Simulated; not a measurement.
## Trial inputs on GeSe

All trials start from this input:

```yaml
crystal:
  lattice:
    - [0.0, 2.8084536552, 2.8084536552]
    - [2.8084536552, 0.0, 2.8084536552]
    - [2.8084536552, 2.8084536552, 0.0]
  atoms:
    - { symbol: Ge, position: [0.0, 0.0, 0.0] }
    - { symbol: Se, position: [0.5, 0.5, 0.5] }
basis:
  ecutwfc: 420
kpoints:
  mp_grid: { grid: [8, 8, 8] }
hamiltonian:
  xc: pbe
scf:
  occupations: { method: gaussian, width: 0.1 }
output:
  forces: true
  stress: true
  eigenvalues: true
```

Command:

```bash
dft run input.yaml --threads 1 --pin off --max-ram 1331MiB --backend cpu --events-out ev --progress --plain --runs-dir out
```

The run converges in 6 SCF iterations on 29 irreducible k-points: pressure 1.47 GPa, gap on the sampled k-points 0.14 eV. It ran for 2.5 s on 1 thread of Arm Neoverse N1, on a shared host, peak memory 0.32 GiB.

Settings here are deliberately varied, not converged. Each trial's input is given as a difference from the reference's; energies are extrapolated to zero smearing where there is one, and pressure is positive in compression.

Trial 1 (one atom moved):

```diff
 crystal:
   atoms:
-    - { symbol: Ge, position: [0.0, 0.0, 0.0] }
+    - { symbol: Ge, position: [0.0089016958, 0.0089016958, -0.0089016958] }
 kpoints:
-  mp_grid: { grid: [8, 8, 8] }
+  mp_grid: { kspacing: 0.46 }
 scf:
+  mixing: { preconditioner: ldos }
+  initial_density: { chi_scale: 0, normalization: atom }
+  max_iter: 96
```

The run converges in 8 SCF iterations on 18 irreducible k-points: energy 5.92 meV per atom below the reference, pressure 1.46 GPa, largest force 0.076 eV/Å, gap on the sampled k-points 1.06 eV. It took 3.4 s.

Trial 2:

```diff
 hamiltonian:
+  hubbard: { sites: [{ species: Se, l: p, u_eff: 6.5 }], projectors: atomic }
 scf:
-  occupations: { method: gaussian, width: 0.1 }
+  occupations: { method: gaussian, width: 1.7 }
+  max_iter: 57
```

The run converges in 10 SCF iterations on 29 irreducible k-points: pressure -1.45 GPa. It took 4.2 s. Under a U the state reached may not be the lowest.

Trial 3:

```diff
 hamiltonian:
+  dispersion: d3bj
```

The run converges in 6 SCF iterations on 29 irreducible k-points: pressure -1.03 GPa, gap on the sampled k-points 0.14 eV. It took 2.6 s.

Trial 4:

```diff
 basis:
+  ecutrho_ratio: 10
 kpoints:
-  mp_grid: { grid: [8, 8, 8] }
+  mp_grid: { kspacing: 1.1 }
 scf:
-  occupations: { method: gaussian, width: 0.1 }
+  occupations: { method: fixed }
+relax:
+  adjacent_minimum: "off"
+  f_tol: 0.005
+  max_steps: 30
```

The relaxation ends after 1 step and 7 SCF iterations, 0.00 meV per atom in free energy under its start, at 22.15 Å³/atom: energy 1.05 eV per atom above the reference, pressure 5.84 GPa, gap on the sampled k-points 0.22 eV. It took 1.7 s. It warns that the SCF threshold is loose for the stress.

Trial 5:

```diff
 kpoints:
-  mp_grid: { grid: [8, 8, 8] }
+  mp_grid: { grid: [2, 1, 4], shift: [0, 0, 0.5] }
 scf:
+  n_extra_bands: 20
```

The run converges in 7 SCF iterations on 4 irreducible k-points: energy 1.34 eV per atom above the reference, pressure 15.69 GPa, gap on the sampled k-points 1.38 eV. It took 1.3 s. It warns that the mesh lowers the symmetry.

Trial 6:

```diff
 crystal:
+  symmetry: { tolerance: 0.01 }
 basis:
-  ecutwfc: 420
+  ecutwfc: 450
 kpoints:
-  mp_grid: { grid: [8, 8, 8] }
+  mp_grid: { kspacing: 0.78 }
 hamiltonian:
+  dispersion: d4
 output:
+  optics: { e_range: [0, 10], sigma: 0.2 }
+magnetization:
+  spin_polarized: true
+  initial_magnetization: 4.0
+  spin_locking: { lock_magnetization: hard }
```

The run converges in 11 SCF iterations on 4 irreducible k-points: pressure 16.50 GPa, no gap, cell moment 4.00 μB. It took 25 s. It warns that optics were asked on partly filled bands.